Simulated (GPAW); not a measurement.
# SnS (Fm-3m) in GPAW: further runs

The runs below take SnS through single point, with LDA, PBEsol.

Everything below comes from runs of GPAW 26.7.0. Logs are shortened: lines on timing, memory, paths and dates and some standing lists are left out, and cuts for length are marked. The log counts tension as positive stress, the text compression.

**1. The crystal as given**

It takes space group Fm-3m (No. 225, cubic). Conventional cell: a = 5.800 Å, b = 5.800 Å, c = 5.800 Å, α = 90.00°, β = 90.00°, γ = 90.00°. Around Sn (site symmetry m-3m) lie 6 S at 2.90 Å. Around S (site symmetry m-3m) lie 6 Sn at 2.90 Å.

Measurements of this composition are mostly on another form, of space group No. 62.

**2. Single point, LDA**

run.py reads:

```python
from ase import Atoms
from ase.dft.bandgap import bandgap
from ase.io import write
from ase.units import GPa
from gpaw import GPAW, PW

atoms = Atoms(['Sn', 'S'],
              cell=[[0.0, 2.9, 2.9],
                    [2.9, 0.0, 2.9],
                    [2.9, 2.9, 0.0]],
              scaled_positions=[[0.5, 0.5, 0.5],
                                [0.0, 0.0, 0.0]],
              pbc=True)

calc = GPAW(mode=PW(450),
            xc='LDA',
            kpts={'size': (7, 7, 7), 'gamma': True},
            occupations={'name': 'fermi-dirac', 'width': 0.05},
            nbands=19,
            maxiter=120,
            txt='gpaw.txt')
atoms.calc = calc
energy = atoms.get_potential_energy()
forces = atoms.get_forces()
stress = atoms.get_stress()
calc.write('gs.gpw')
write('result.traj', atoms)
print(f'Energy: {energy:.6f} eV')
print('Forces (eV/A):')
print(forces.round(4))
print('Stress (GPa):', (stress / GPa).round(3))
print('Fermi level:', round(calc.get_fermi_level(), 4), 'eV')
print(f'Gap: {bandgap(calc)[0]:.4f} eV, direct: {bandgap(calc, direct=True)[0]:.4f} eV')
```

Potentials or basis: the program's PAW data sets (release 1.2.1) made for this functional, pw.

The run is started by

```bash
$ OMP_NUM_THREADS=1 python run.py
```

gpaw.txt:

```text
__  _  _
 | _ |_)|_||  |
 |__||  | ||/\| - 26.7.0

Input parameters:
  mode=PW(ecut=450.00000000000006),
  kpts=MonkhorstPack(size=(7, 7, 7), gamma=True),
  maxiter=120,
  nbands=19,
  occupations=Occupations(name='fermi-dirac', width=0.05),
  xc=XC(name='LDA')

Diagonalizing LCAO Hamiltonian
Converting LCAO to pw mode

                Sn

       S

Atoms  # Å, Bohr magnetons
|   | symbol |        x |        y |        z |    initial magnetic moments |
|---|--------|----------|----------|----------|-----------------------------|
| 0 |     Sn | 2.900000 | 2.900000 | 2.900000 | ( 0.0000,  0.0000,  0.0000) |
| 1 |      S | 0.000000 | 0.000000 | 0.000000 | ( 0.0000,  0.0000,  0.0000) |

Unit cell  # Å
| periodic |        x |        y |        z |  lengths |    angles |
|----------|----------|----------|----------|----------|-----------|
|      yes | 0.000000 | 2.900000 | 2.900000 | 4.101219 | 60.000000 |
|      yes | 2.900000 | 0.000000 | 2.900000 | 4.101219 | 60.000000 |
|      yes | 2.900000 | 2.900000 | 0.000000 | 4.101219 | 60.000000 |

Number of symmetries: 48
Symmetry operations  # r_c * U_cc + t_c -> r_c
|    | kind |            matrix            |
|----|------|------------------------------|
|  0 |  σ   |  1, 0, 0,  1, 0,-1,  1,-1, 0 |
|  1 |  C2  |  1, 0, 0,  1,-1, 0,  1, 0,-1 |
|  2 |  E   |  1, 0, 0,  0, 1, 0,  0, 0, 1 |
|  3 |  σ   |  1, 0, 0,  0, 0, 1,  0, 1, 0 |
|  4 |  C4  |  1, 0,-1,  1, 0, 0,  1,-1, 0 |
|  5 |  S6  |  1, 0,-1,  1,-1, 0,  1, 0, 0 |
|  6 |  σ   |  1, 0,-1,  0, 1,-1,  0, 0,-1 |
|  7 |  C3  |  1, 0,-1,  0, 0,-1,  0, 1,-1 |
|  8 |  S6  |  1,-1, 0,  1, 0, 0,  1, 0,-1 |
|  9 |  C4  |  1,-1, 0,  1, 0,-1,  1, 0, 0 |
| 10 |  C3  |  1,-1, 0,  0,-1, 1,  0,-1, 0 |
| 11 |  σ   |  1,-1, 0,  0,-1, 0,  0,-1, 1 |
| 12 |  σ   |  0, 1, 0,  1, 0, 0,  0, 0, 1 |
| 13 |  C4  |  0, 1, 0,  0, 1,-1, -1, 1, 0 |
| 14 |  C3  |  0, 1, 0,  0, 0, 1,  1, 0, 0 |
| 15 |  S6  |  0, 1, 0, -1, 1, 0,  0, 1,-1 |
| 16 |  C2  |  0, 1,-1,  1, 0,-1,  0, 0,-1 |
| 17 |  σ   |  0, 1,-1,  0, 1, 0, -1, 1, 0 |
| 18 |  S4  |  0, 1,-1,  0, 0,-1,  1, 0,-1 |
| 19 |  C4  |  0, 1,-1, -1, 1, 0,  0, 1, 0 |
| 20 |  C3  |  0, 0, 1,  1, 0, 0,  0, 1, 0 |
| 21 |  σ   |  0, 0, 1,  0, 1, 0,  1, 0, 0 |
| 22 |  S6  |  0, 0, 1,  0,-1, 1, -1, 0, 1 |
| 23 |  C4  |  0, 0, 1, -1, 0, 1,  0,-1, 1 |
| 24 |  S4  |  0, 0,-1,  1, 0,-1,  0, 1,-1 |
| 25 |  C3  |  0, 0,-1,  0, 1,-1,  1, 0,-1 |
| 26 |  C2  |  0, 0,-1,  0,-1, 0, -1, 0, 0 |
| 27 |  S6  |  0, 0,-1, -1, 0, 0,  0,-1, 0 |
| 28 |  S4  |  0,-1, 1,  1,-1, 0,  0,-1, 0 |
| 29 |  C4  |  0,-1, 1,  0, 0, 1, -1, 0, 1 |
| 30 |  C2  |  0,-1, 1,  0,-1, 0,  1,-1, 0 |
| 31 |  σ   |  0,-1, 1, -1, 0, 1,  0, 0, 1 |
| 32 |  C3  |  0,-1, 0,  1,-1, 0,  0,-1, 1 |
| 33 |  S6  |  0,-1, 0,  0, 0,-1, -1, 0, 0 |
| 34 |  S4  |  0,-1, 0,  0,-1, 1,  1,-1, 0 |
| 35 |  C2  |  0,-1, 0, -1, 0, 0,  0, 0,-1 |
| 36 |  C2  | -1, 1, 0,  0, 1, 0,  0, 1,-1 |
| 37 |  S6  | -1, 1, 0,  0, 1,-1,  0, 1, 0 |
| 38 |  S4  | -1, 1, 0, -1, 0, 1, -1, 0, 0 |
| 39 |  C3  | -1, 1, 0, -1, 0, 0, -1, 0, 1 |
| 40 |  S6  | -1, 0, 1,  0, 0, 1,  0,-1, 1 |
| 41 |  C2  | -1, 0, 1,  0,-1, 1,  0, 0, 1 |
| 42 |  C3  | -1, 0, 1, -1, 1, 0, -1, 0, 0 |
| 43 |  S4  | -1, 0, 1, -1, 0, 0, -1, 1, 0 |
| 44 |  C2  | -1, 0, 0,  0, 0,-1,  0,-1, 0 |
| 45 |  i   | -1, 0, 0,  0,-1, 0,  0, 0,-1 |
| 46 |  σ   | -1, 0, 0, -1, 1, 0, -1, 0, 1 |
| 47 |  C2  | -1, 0, 0, -1, 0, 1, -1, 1, 0 |

BZ-sampling:
  Number of BZ points: 343
  Number of IBZ points: 20

  Monkhorst-Pack size: [7, 7, 7]
  Monkhorst-Pack shift: [0, 0, 0]

K-points  # in reciprocal-cell coordinates
|     |                                coordinates |     weight |
|-----|--------------------------------------------|------------|
|   0 | (  0.00000000,   0.00000000,   0.00000000) | 0.00291545 |
|   1 | (  0.14285714,   0.14285714,   0.00000000) | 0.01749271 |
|   2 | (  0.14285714,   0.14285714,   0.14285714) | 0.02332362 |
|   3 | (  0.28571429,   0.14285714,   0.14285714) | 0.03498542 |
|   4 | (  0.28571429,   0.28571429,   0.00000000) | 0.01749271 |
|   5 | (  0.28571429,   0.28571429,   0.14285714) | 0.06997085 |
|   6 | (  0.28571429,   0.28571429,   0.28571429) | 0.02332362 |
|   7 | (  0.42857143,  -0.28571429,  -0.28571429) | 0.03498542 |
|   8 | (  0.42857143,   0.28571429,  -0.42857143) | 0.13994169 |
|   9 | (  0.42857143,   0.28571429,  -0.28571429) | 0.06997085 |
| ... |                                            |            |
|  19 | (  0.42857143,   0.42857143,   0.42857143) | 0.02332362 |

Plane wave coefficients: 1067
Cutoff: 450.00000000000006 eV

Spin-components: 1 (collinear spins)
Bands:           19
Projectors:      11
Spin-degeneracy: 2
Datatype:        complex128

Parallelization:
  kpt:    1
  domain: 1
  band:   1

Density:
  Valence electrons: 20.0
  Components: 1
  Grid points: [21 21 21]
  Charge: 0.0  # |e|

Potential:
  Grid points: [21 21 21]

species:
  Sn:
    name:    Tin
    Z:       50.0
    valence: 14
    core:    36
    charge:  0.0  # [|e|]
    compensation charges:
      type: gauss
      rc: 0.38  # [Å]
      lmax: 2
    cutoffs:
      filter: 2.23  # [Å]
      core: 2.35  # [Å]
    projectors
    | kind |    occ | energy [eV] | rcut [Å] |
    |------|--------|-------------|----------|
    |   5s |  2.000 |     -10.799 |    1.201 |
    |   5p |  2.000 |      -3.869 |    1.270 |
    |   4d | 10.000 |     -25.910 |    1.185 |
    |    s |        |      16.413 |    1.201 |
    |    p |        |      23.342 |    1.270 |
    |    d |        |       1.302 |    1.185 |

    Using partial waves for Sn as LCAO basis

  S:
    name:    Sulfur
    Z:       16.0
    valence: 6
    core:    10
    charge:  0.0  # [|e|]
    compensation charges:
      type: gauss
      rc: 0.24  # [Å]
      lmax: 2
    cutoffs:
      filter: 1.77  # [Å]
      core: 1.66  # [Å]
    projectors
    | kind |    occ | energy [eV] | rcut [Å] |
    |------|--------|-------------|----------|
    |   3s |  2.000 |     -17.278 |    0.974 |
    |   3p |  4.000 |      -7.106 |    0.979 |
    |    s |        |       9.933 |    0.974 |
    |    p |        |      20.105 |    0.979 |
    |    d |        |       0.000 |    0.900 |

    Using partial waves for S as LCAO basis

Reference energy: -178690.170754  # eV

eigensolver:
  PPCG
  Converge bands: occupied
  niter=2

density mixing:
  MSR1-Mixer
  Pratt-step length: 0.05
  Maximum mixing coefficient: 0.75
  Old densities: 10
  SVD Regularization: 0.005
  Good broyden scale: 1.0
  Trust region scale: 1.0
  Backstep threshold: 4.0
  History deletion threshold: 6.0
  Fourier metric: weight=20.0, sigma=0.015

occupation numbers:
  Fermi-Dirac:
    width: 0.0500  # eV

poisson solver:
  ecut: 3600.0000000000005  # eV

xc functional:
  name: None

convergence criteria:
- Maximum [total energy] change in last 3 cyles: 0.0005 eV / valence electron
- Maximum integral of absolute [dens]ity change: 0.0001 electrons / valence electron
- Maximum integral of absolute [eigenst]ate change: 4e-08 eV^2 / valence electron
maximum number of iterations: 120

SCF iterations
|iter     | |      energy | eigst |  dens |
|---------|-|-------------|-------|-------|
|iter:   1| |  -10.486868 | -0.17 |       |
|iter:   2| |  -10.420121 | -2.26 | -1.25 |
|iter:   3| |  -10.209320 | -2.19 | -1.30 |
|iter:   4| |  -10.207149 | -4.29 | -1.90 |
|iter:   5| |  -10.206779c| -4.95 | -2.29 |
|iter:   6| |  -10.206779c| -6.38 | -3.37 |
|iter:   7| |  -10.206780c| -7.38 | -3.86 |
|iter:   8| |  -10.206780c| -7.84c| -4.83c|

Converged in 8 steps
Energy contributions relative to reference atoms: (reference = -178690.170754)

Energy contributions:
  Kinetic:           8.441561
  Coulomb:          -9.324908
  Zero:              0.065439
  External:          0.000000
  Xc:               -9.388860
  Entropy:          -0.000022
  Spinorbit:         0.000000
  ----------------------------
  Free energy:     -10.206791
  Extrapolated:    -10.206780

dipole moment: (-18.603894, -18.603894, -18.603894)  # |e|*Ang

Fermi level: 6.287
Eigenvalues  # (at kpt = [0.000, 0.000, 0.000])
| band index |      eig [eV] | occ [0-2] |
|------------|---------------|-----------|
|          0 |       -15.437 |     2.000 |
|        ... |               |           |
|          2 |       -15.436 |     2.000 |
|          3 |       -15.436 |     2.000 |
|          4 |       -15.436 |     2.000 |
|          5 |        -7.909 |     2.000 |
|          6 |         1.124 |     2.000 |
|          7 |         3.495 |     2.000 |
[... 9 lines left out ...]
|         17 |        14.198 |     0.000 |
|         18 |        14.629 |     0.000 |

Gap: 0.884 eV
Transition (v -> c):
  (s=0, k=12, n=9, [0.43, 0.29, 0.29]) -> (s=0, k=12, n=10, [0.43, 0.29, 0.29])
No difference between direct/indirect transitions

Forces  # eV/Ang
|        x |       y |        z |
|----------|---------|----------|
| -0.00000 | 0.00000 |  0.00000 |  # Sn   0
| -0.00000 | 0.00000 | -0.00000 |  # S    1

Stress tensor  # eV/Ang^3
|        x |        y |        z |
|----------|----------|----------|
| 0.028508 | 0.000000 | 0.000000 |
| 0.000000 | 0.028508 | 0.000000 |
| 0.000000 | 0.000000 | 0.028508 |

# Writing to gs.gpw (mode='')
```

It took 9.2 s on 1 thread of Arm Neoverse V1, shared host; peak memory 0.14 GiB.

Results:

- Free energy: -10.2068 eV
- Pressure: -4.6 GPa

Levels at points of the mesh, in eV from the Fermi level:
```tsv
k point	band 6	band 7	band 8	band 9	band 10	band 11	band 12	band 13	band 14	band 15
(0.00, 0.00, 0.00)	-14.20	-5.16	-2.79	-2.79	-2.79	4.45	4.45	4.45	5.67	5.67
```

Caveat: the cutoff is short for stress and forces, so pressures can be off by a GPa or more; this odd mesh misses L, where the gap lies, so gap, dielectric constants and Born charges aren't listed.

**3. Single point, PBEsol**

run.py: that of step 2 with these lines changed.

```diff
@@ -4,3 +4,5 @@
 from ase.units import GPa
-from gpaw import GPAW, PW
+from gpaw import GPAW, PW, setup_paths
+
+setup_paths.insert(0, '.')
 
@@ -15,3 +17,3 @@
 calc = GPAW(mode=PW(450),
-            xc='LDA',
+            xc='PBEsol',
             kpts={'size': (7, 7, 7), 'gamma': True},
```

Potentials or basis: PAW data sets generated in the run's folder for this functional, pw.

The run is started by

```bash
$ gpaw-setup -f PBEsol S Sn
$ OMP_NUM_THREADS=1 python run.py
```

Run time: 9.8 s. Hardware: 1 thread of Arm Neoverse V2, shared host; peak memory 0.14 GiB.

The run converged. Its results:

| Property | Result |
| --- | --- |
| Free energy | -9.6547 eV |
| Pressure | -3.0 GPa |

Levels at points of the mesh, in eV from the Fermi level:
```csv
k point,band 6,band 7,band 8,band 9,band 10,band 11,band 12,band 13,band 14,band 15
"(0.00, 0.00, 0.00)",-14.27,-5.10,-2.85,-2.85,-2.85,4.51,4.51,4.51,5.59,5.59
```

Caveat: the cutoff is short for stress and forces, so pressures can be off by a GPa or more; this odd mesh misses L, where the gap lies, so gap, dielectric constants and Born charges aren't listed.
